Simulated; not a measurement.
Hf: the effect of functional

Crystal: Hf.

```
Hf
1.0
     0.00000    2.20510    2.20510
     2.20510    0.00000    2.20510
     2.20510    2.20510    0.00000
Hf
1
Direct
  0.00000 0.00000 0.00000
```

This isn't the form of Hf at room conditions, which is hcp.

The cell isn't the ideal one: volume scaled by 0.98.

Alike in all runs:

| Item | Value |
| --- | --- |
| Program | unnamed code |
| Task | single point |
| Potentials or basis | all-electron LAPW, scalar-relativistic |
| Cutoff | 215 eV (chosen from the basis error) |
| Basis error allowed | 0.001 eV/atom |
| k mesh | 10 × 10 × 10 |
| Occupations | fermi-dirac, width 0.05 eV |
| Spin | no spin polarisation |

```csv
functional,pressure (GPa)
LDA,-3.6
PBEsol,?
r2SCAN,4.8
```

**Question.** What does the run with functional PBEsol give?

**Answer.** Pressure 0.5 GPa.

Timing: 3 timed runs behind this took 5.1 to 7.7 s of wall time each, on one thread of AMD EPYC 7R13 (Zen 3). The hosts were shared with other jobs. The program was a development build.
